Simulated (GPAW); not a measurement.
# PbO (Litharge) (P4/nmm) in GPAW: convergence with response cutoff (eV)

Aim: find how far response cutoff (eV) must go before the results for PbO (Litharge) settle, at LDA. This setting moves, with any that are tied to it; all else stays.

All numbers are computed with GPAW 26.7.0; they aren't measurements. Logs are shortened: lines on timing, memory, paths and dates and some standing lists are left out, and cuts for length are marked. The log counts tension as positive stress, the text compression.

## 1. Starting point

Symmetry: P4/nmm, No. 129, tetragonal system. The conventional cell has a = 3.990 Å, b = 3.990 Å, c = 5.010 Å, α = 90.00°, β = 90.00°, γ = 90.00°. Pb (site symmetry 4mm) is surrounded by 4 O at 2.33 Å. O (site symmetry -4m2) has 4 Pb at 2.33 Å as nearest neighbours.

## 2. With response cutoff (eV) 10

run.py reads:

```python
import numpy as np
from ase.dft.bandgap import bandgap
from ase.io import read, write
from gpaw import GPAW, PW
from gpaw.response.df import DielectricFunction

atoms = read('PbO.cif')

calc = GPAW(mode=PW(600),
            xc='LDA',
            kpts={'size': (6, 6, 5), 'gamma': True},
            occupations={'name': 'fermi-dirac', 'width': 0.001},
            nbands=33,
            convergence={'density': 1e-06},
            maxiter=150,
            txt='gpaw.txt')
atoms.calc = calc
energy = atoms.get_potential_energy()
calc.write('gs.gpw')
write('result.traj', atoms)
print(f'Energy: {energy:.6f} eV')
print('Fermi level:', round(calc.get_fermi_level(), 4), 'eV')
print(f'Gap: {bandgap(calc)[0]:.4f} eV, direct: {bandgap(calc, direct=True)[0]:.4f} eV')

for size in [(4, 4, 3)]:
    name = 'x'.join(str(n) for n in size)
    dense = calc.fixed_density(kpts={'size': size, 'gamma': True},
                               nbands=74, convergence={'bands': 68, 'eigenstates': 1e-7},
                               update_fermi_level=True, txt=f'dense-{name}.txt')
    dense.write(f'{name}.gpw', mode='all')
    df = DielectricFunction(f'{name}.gpw', frequencies=np.array([0.0]), hilbert=False, eta=0.001,
                            ecut=10, nbands=68, intraband=False, txt=f'df-{name}.txt')
    for xc in ['RPA']:
        for direction in ['x', 'y', 'z', [0, 1, 1], [1, 0, 1], [1, 1, 0]]:
            e0, e = df.get_macroscopic_dielectric_constant(xc=xc, direction=direction)
            print(f'{name} {xc} {direction}: {e0:.4f} without, {e:.4f} with local fields')
```

PbO.cif reads:

```cif
data_PbO
_cell_length_a 3.99000000
_cell_length_b 3.99000000
_cell_length_c 5.01000000
_cell_angle_alpha 90.00000000
_cell_angle_beta 90.00000000
_cell_angle_gamma 90.00000000
_space_group_name_H-M_alt 'P1'
_space_group_name_Hall 'P 1'
_space_group_IT_number 1
loop_
_space_group_symop_operation_xyz
'x,y,z'
loop_
_atom_site_label
_atom_site_type_symbol
_atom_site_symmetry_multiplicity
_atom_site_Wyckoff_symbol
_atom_site_fract_x
_atom_site_fract_y
_atom_site_fract_z
_atom_site_occupancy
Pb1 Pb 1 a 0.5000000000 0.0000000000 0.7600000000 1
Pb2 Pb 1 a 0.0000000000 0.5000000000 0.2400000000 1
O1 O 1 a 0.5000000000 0.5000000000 0.0000000000 1
O2 O 1 a 0.0000000000 0.0000000000 0.0000000000 1
```

Potentials or basis: the program's PAW data sets (release 1.2.1) made for this functional, pw.

Run with:

```console
$ OMP_NUM_THREADS=1 python run.py
```

Wall time 88 s (1 thread of INTEL XEON PLATINUM 8581C at 2.10GHz (Emerald Rapids), shared host); peak memory 0.42 GiB.

What came out:

```
Free energy                             : -25.2316 eV
Band gap on the k mesh                  : 1.10 eV, indirect (least direct gap 2.07 eV)
Electronic dielectric tensor (diagonal) : 7.81, 7.81, 6.50
```

## 3. With response cutoff (eV) 20

Edit run.py of step 2 so:

```diff
@@ -31,3 +31,3 @@
     df = DielectricFunction(f'{name}.gpw', frequencies=np.array([0.0]), hilbert=False, eta=0.001,
-                            ecut=10, nbands=68, intraband=False, txt=f'df-{name}.txt')
+                            ecut=20, nbands=68, intraband=False, txt=f'df-{name}.txt')
     for xc in ['RPA']:
```

PbO.cif is that of step 2.

Potentials or basis: the program's PAW data sets (release 1.2.1) made for this functional, pw.

Run with:

```console
$ OMP_NUM_THREADS=1 python run.py
```

Run time: 92 s. Hardware: 1 thread of INTEL XEON PLATINUM 8581C at 2.10GHz (Emerald Rapids), shared host; peak memory 0.42 GiB.

What came out:

```
Free energy                             : -25.2316 eV
Band gap on the k mesh                  : 1.10 eV, indirect (least direct gap 2.07 eV)
Electronic dielectric tensor (diagonal) : 7.36, 7.36, 6.12
```

## 4. With response cutoff (eV) 30

Edit run.py of step 3 so:

```diff
@@ -31,3 +31,3 @@
     df = DielectricFunction(f'{name}.gpw', frequencies=np.array([0.0]), hilbert=False, eta=0.001,
-                            ecut=20, nbands=68, intraband=False, txt=f'df-{name}.txt')
+                            ecut=30, nbands=68, intraband=False, txt=f'df-{name}.txt')
     for xc in ['RPA']:
```

PbO.cif is that of step 3.

Run with:

```console
$ OMP_NUM_THREADS=1 python run.py
```

Run time: 93 s. Hardware: 1 thread of INTEL XEON PLATINUM 8581C at 2.10GHz (Emerald Rapids), shared host; peak memory 0.42 GiB.

It converged, with:

```yaml
Free_energy: -25.2316 eV
Band_gap_on_the_k_mesh: 1.10 eV, indirect (least direct gap 2.07 eV)
Electronic_dielectric_tensor_diagonal: 7.15, 7.15, 6.05
```

## 5. With response cutoff (eV) 50

Edit run.py of step 4 so:

```diff
@@ -31,3 +31,3 @@
     df = DielectricFunction(f'{name}.gpw', frequencies=np.array([0.0]), hilbert=False, eta=0.001,
-                            ecut=30, nbands=68, intraband=False, txt=f'df-{name}.txt')
+                            ecut=50, nbands=68, intraband=False, txt=f'df-{name}.txt')
     for xc in ['RPA']:
```

PbO.cif is that of step 4.

Run with:

```console
$ OMP_NUM_THREADS=1 python run.py
```

Run time: 90 s. Hardware: 1 thread of INTEL XEON PLATINUM 8581C at 2.10GHz (Emerald Rapids), shared host; peak memory 0.42 GiB.

Results (log left out):

| Property | Result |
| --- | --- |
| Free energy | -25.2316 eV |
| Band gap on the k mesh | 1.10 eV, indirect (least direct gap 2.07 eV) |
| Electronic dielectric tensor (diagonal) | 7.12, 7.12, 6.02 |

## 6. With response cutoff (eV) 80

Edit run.py of step 5 so:

```diff
@@ -31,3 +31,3 @@
     df = DielectricFunction(f'{name}.gpw', frequencies=np.array([0.0]), hilbert=False, eta=0.001,
-                            ecut=50, nbands=68, intraband=False, txt=f'df-{name}.txt')
+                            ecut=80, nbands=68, intraband=False, txt=f'df-{name}.txt')
     for xc in ['RPA']:
```

PbO.cif is that of step 5.

Potentials or basis: the program's PAW data sets (release 1.2.1) made for this functional, pw.

Run with:

```console
$ OMP_NUM_THREADS=1 python run.py
```

Wall time 90 s (1 thread of INTEL XEON PLATINUM 8581C at 2.10GHz (Emerald Rapids), shared host); peak memory 0.43 GiB.

Results (log left out):

| Item | Value |
| --- | --- |
| Free energy | -25.2316 eV |
| Band gap on the k mesh | 1.10 eV, indirect (least direct gap 2.07 eV) |
| Electronic dielectric tensor (diagonal) | 7.07, 7.07, 6.00 |

## 7. With response cutoff (eV) 120

Edit run.py of step 6 so:

```diff
@@ -31,3 +31,3 @@
     df = DielectricFunction(f'{name}.gpw', frequencies=np.array([0.0]), hilbert=False, eta=0.001,
-                            ecut=80, nbands=68, intraband=False, txt=f'df-{name}.txt')
+                            ecut=120, nbands=68, intraband=False, txt=f'df-{name}.txt')
     for xc in ['RPA']:
```

PbO.cif is that of step 6.

Run with:

```console
$ OMP_NUM_THREADS=1 python run.py
```

Wall time 90 s (1 thread of INTEL XEON PLATINUM 8581C at 2.10GHz (Emerald Rapids), shared host); peak memory 0.44 GiB.

It converged, with:

| Property | Result |
| --- | --- |
| Free energy | -25.2316 eV |
| Band gap on the k mesh | 1.10 eV, indirect (least direct gap 2.07 eV) |
| Electronic dielectric tensor (diagonal) | 6.98, 6.98, 5.95 |

## 8. With response cutoff (eV) 160

Edit run.py of step 7 so:

```diff
@@ -31,3 +31,3 @@
     df = DielectricFunction(f'{name}.gpw', frequencies=np.array([0.0]), hilbert=False, eta=0.001,
-                            ecut=120, nbands=68, intraband=False, txt=f'df-{name}.txt')
+                            ecut=160, nbands=68, intraband=False, txt=f'df-{name}.txt')
     for xc in ['RPA']:
```

PbO.cif is that of step 7.

Potentials or basis: the program's PAW data sets (release 1.2.1) made for this functional, pw.

Run with:

```console
$ OMP_NUM_THREADS=1 python run.py
```

gpaw.txt:

```text
__  _  _
 | _ |_)|_||  |
 |__||  | ||/\| - 26.7.0

Input parameters:
  mode=PW(ecut=600.0),
  convergence={'density': 1e-06},
  kpts=MonkhorstPack(size=(6, 6, 5), gamma=True),
  maxiter=150,
  nbands=33,
  occupations=Occupations(name='fermi-dirac', width=0.001),
  xc=XC(name='LDA')

Diagonalizing LCAO Hamiltonian
Converting LCAO to pw mode
   .---------.
  /|         |
 * |         |
 | |  Pb     |
 | |         |
 | |         |
 |Pb---------.
 |/    O    /
 O---------*

Atoms  # Å, Bohr magnetons
|   | symbol |        x |        y |        z |    initial magnetic moments |
|---|--------|----------|----------|----------|-----------------------------|
| 0 |     Pb | 1.995000 | 0.000000 | 3.807600 | ( 0.0000,  0.0000,  0.0000) |
| 1 |     Pb | 0.000000 | 1.995000 | 1.202400 | ( 0.0000,  0.0000,  0.0000) |
| 2 |      O | 1.995000 | 1.995000 | 0.000000 | ( 0.0000,  0.0000,  0.0000) |
| 3 |      O | 0.000000 | 0.000000 | 0.000000 | ( 0.0000,  0.0000,  0.0000) |

Unit cell  # Å
| periodic |        x |        y |        z |  lengths |    angles |
|----------|----------|----------|----------|----------|-----------|
|      yes | 3.990000 | 0.000000 | 0.000000 | 3.990000 | 90.000000 |
|      yes | 0.000000 | 3.990000 | 0.000000 | 3.990000 | 90.000000 |
|      yes | 0.000000 | 0.000000 | 5.010000 | 5.010000 | 90.000000 |

Number of symmetries: 8
Symmetry operations  # r_c * U_cc + t_c -> r_c
|   | kind |            matrix            |
|---|------|------------------------------|
| 0 |  E   |  1, 0, 0,  0, 1, 0,  0, 0, 1 |
| 1 |  σ   |  1, 0, 0,  0,-1, 0,  0, 0, 1 |
| 2 |  C2  |  0, 1, 0,  1, 0, 0,  0, 0,-1 |
| 3 |  S4  |  0, 1, 0, -1, 0, 0,  0, 0,-1 |
| 4 |  S4  |  0,-1, 0,  1, 0, 0,  0, 0,-1 |
| 5 |  C2  |  0,-1, 0, -1, 0, 0,  0, 0,-1 |
| 6 |  σ   | -1, 0, 0,  0, 1, 0,  0, 0, 1 |
| 7 |  C2  | -1, 0, 0,  0,-1, 0,  0, 0, 1 |

BZ-sampling:
  Number of BZ points: 180
  Number of IBZ points: 30

  Monkhorst-Pack size: [6, 6, 5]
  Monkhorst-Pack shift: [0.08333333333333333, 0.08333333333333333, 0.0]

K-points  # in reciprocal-cell coordinates
|     |                                coordinates |     weight |
|-----|--------------------------------------------|------------|
|   0 | (  0.00000000,   0.00000000,   0.00000000) | 0.00555556 |
|   1 | (  0.00000000,   0.00000000,   0.20000000) | 0.01111111 |
|   2 | (  0.00000000,   0.00000000,   0.40000000) | 0.01111111 |
|   3 | (  0.16666667,   0.00000000,   0.00000000) | 0.02222222 |
|   4 | (  0.16666667,   0.00000000,   0.20000000) | 0.04444444 |
|   5 | (  0.16666667,   0.00000000,   0.40000000) | 0.04444444 |
|   6 | (  0.16666667,   0.16666667,   0.00000000) | 0.02222222 |
|   7 | (  0.16666667,   0.16666667,   0.20000000) | 0.04444444 |
|   8 | (  0.16666667,   0.16666667,   0.40000000) | 0.04444444 |
|   9 | (  0.33333333,   0.00000000,   0.00000000) | 0.02222222 |
| ... |                                            |            |
|  29 | (  0.50000000,   0.50000000,   0.40000000) | 0.01111111 |

Plane wave coefficients: 2692
Cutoff: 600.0 eV

Spin-components: 1 (collinear spins)
Bands:           33
Projectors:      22
Spin-degeneracy: 2
Datatype:        complex128

Parallelization:
  kpt:    1
  domain: 1
  band:   1

Density:
  Valence electrons: 40.0
  Components: 1
  Grid points: [24 24 30]
  Charge: 0.0  # |e|

Potential:
  Grid points: [24 24 30]

species:
  Pb:
    name:    Lead
    Z:       82.0
    valence: 14
    core:    68
    charge:  0.0  # [|e|]
    compensation charges:
      type: gauss
      rc: 0.38  # [Å]
      lmax: 2
    cutoffs:
      filter: 2.36  # [Å]
      core: 2.43  # [Å]
    projectors
    | kind |    occ | energy [eV] | rcut [Å] |
    |------|--------|-------------|----------|
    |   6s |  2.000 |     -12.249 |    1.259 |
    |   6p |  2.000 |      -3.713 |    1.275 |
    |   5d | 10.000 |     -21.326 |    1.217 |
    |    s |        |      14.962 |    1.259 |
    |    p |        |      23.498 |    1.275 |
    |    d |        |       5.885 |    1.217 |

    Using partial waves for Pb as LCAO basis

  O:
    name:    Oxygen
    Z:       8.0
    valence: 6
    core:    2
    charge:  0.0  # [|e|]
    compensation charges:
      type: gauss
      rc: 0.21  # [Å]
      lmax: 2
    cutoffs:
      filter: 1.17  # [Å]
      core: 0.83  # [Å]
    projectors
    | kind |    occ | energy [eV] | rcut [Å] |
    |------|--------|-------------|----------|
    |   2s |  2.000 |     -23.752 |    0.688 |
    |   2p |  4.000 |      -9.195 |    0.598 |
    |    s |        |       3.459 |    0.688 |
    |    p |        |      18.016 |    0.598 |
    |    d |        |       0.000 |    0.619 |

    Using partial waves for O as LCAO basis

Reference energy: -1137997.683398  # eV

eigensolver:
  PPCG
  Converge bands: occupied
  niter=2

density mixing:
  MSR1-Mixer
  Pratt-step length: 0.05
  Maximum mixing coefficient: 0.75
  Old densities: 10
  SVD Regularization: 0.005
  Good broyden scale: 1.0
  Trust region scale: 1.0
  Backstep threshold: 4.0
  History deletion threshold: 6.0
  Fourier metric: weight=20.0, sigma=0.015

occupation numbers:
  Fermi-Dirac:
    width: 0.0010  # eV

poisson solver:
  ecut: 4800.0  # eV

xc functional:
  name: None

convergence criteria:
- Maximum integral of absolute [dens]ity change: 1e-06 electrons / valence electron
- Maximum [total energy] change in last 3 cyles: 0.0005 eV / valence electron
- Maximum integral of absolute [eigenst]ate change: 4e-08 eV^2 / valence electron
maximum number of iterations: 150

SCF iterations
|iter     | |      energy | eigst |  dens |
|---------|-|-------------|-------|-------|
|iter:   1| |  -29.193211 | +0.07 |       |
|iter:   2| |  -27.866099 | -1.29 | -0.98 |
|iter:   3| |  -25.309801 | -0.74 | -1.05 |
|iter:   4| |  -25.255945 | -2.73 | -1.52 |
|iter:   5| |  -25.232044 | -2.85 | -1.73 |
|iter:   6| |  -25.231541 | -3.74 | -2.60 |
|iter:   7| |  -25.231582c| -5.01 | -3.04 |
|iter:   8| |  -25.231570c| -5.47 | -3.61 |
|iter:   9| |  -25.231565c| -6.32 | -3.93 |
|iter:  10| |  -25.231565c| -7.49c| -4.39 |
|iter:  11| |  -25.231565c| -7.71c| -4.70 |
|iter:  12| |  -25.231565c| -8.04c| -5.63 |
|iter:  13| |  -25.231565c| -8.60c| -6.26c|

Converged in 13 steps
Energy contributions relative to reference atoms: (reference = -1137997.683398)

Energy contributions:
  Kinetic:          31.528199
  Coulomb:         -31.524401
  Zero:             -0.008478
  External:          0.000000
  Xc:              -25.226885
  Entropy:          -0.000000
  Spinorbit:         0.000000
  ----------------------------
  Free energy:     -25.231565
  Extrapolated:    -25.231565

dipole moment: (-28.002645, -28.002645, -28.132045)  # |e|*Ang

Fermi level: 5.250
Eigenvalues  # (at kpt = [0.000, 0.000, 0.000])
| band index |      eig [eV] | occ [0-2] |
|------------|---------------|-----------|
|          0 |       -12.815 |     2.000 |
|        ... |               |           |
|         12 |        -1.969 |     2.000 |
|         13 |        -1.488 |     2.000 |
|         14 |         0.974 |     2.000 |
|         15 |         0.974 |     2.000 |
|         16 |         3.541 |     2.000 |
|         17 |         3.600 |     2.000 |
[... 8 lines left out ...]
|         26 |        12.593 |     0.000 |
|         27 |        13.181 |     0.000 |
|        ... |               |           |
|         32 |        21.187 |     0.000 |

Gap: 1.102 eV
Transition (v -> c):
  (s=0, k=0, n=19, [0.00, 0.00, 0.00]) -> (s=0, k=27, n=20, [0.50, 0.50, 0.00])
Direct/indirect transitions are different
Direct gap: 2.069 eV
Transition at: (s=0, k=27, n=19, [0.50, 0.50, 0.00])
# Writing to gs.gpw (mode='')
```

stdout:

```text
Energy: -25.231565 eV
Fermi level: 5.2501 eV
Gap: 1.1016 eV, direct: 2.0694 eV
4x4x3 RPA x: 7.8056 without, 6.9438 with local fields
4x4x3 RPA y: 7.8056 without, 6.9438 with local fields
4x4x3 RPA z: 6.6456 without, 5.9243 with local fields
4x4x3 RPA [0, 1, 1]: 7.2256 without, 6.4341 with local fields
4x4x3 RPA [1, 0, 1]: 7.2256 without, 6.4341 with local fields
4x4x3 RPA [1, 1, 0]: 7.8056 without, 6.9438 with local fields
```

Wall time 95 s (1 thread of INTEL XEON PLATINUM 8581C at 2.10GHz (Emerald Rapids), shared host); peak memory 0.45 GiB.

What came out:

| Property | Result |
| --- | --- |
| Free energy | -25.2316 eV |
| Band gap on the k mesh | 1.10 eV, indirect (least direct gap 2.07 eV) |
| Electronic dielectric tensor (diagonal) | 6.94, 6.94, 5.92 |

## 9. Summary

```
response cutoff (eV)  dielectric constant  SCF cycles  CPU time (s)  peak memory (GiB)
                  10                7.371          13            88               0.42
                  20                6.948          13            92               0.42
                  30                6.781          13            93               0.42
                  50                6.752          13            90               0.42
                  80                6.714          13            90               0.43
                 120                6.636          13            90               0.44
                 160                6.604          13            95               0.45
```

Against the tightest run, the dielectric constant stays within 0.05 from 120 on. The tightest run that finished is the yardstick and may itself not be fully converged.

Caveats: the long-wavelength limit can be off by a per cent or two; spin-orbit coupling is left out, which as a rule narrows the gap of such compounds by several tenths of an eV; an odd mesh through Γ misses points on the zone boundary, where band edges often lie.
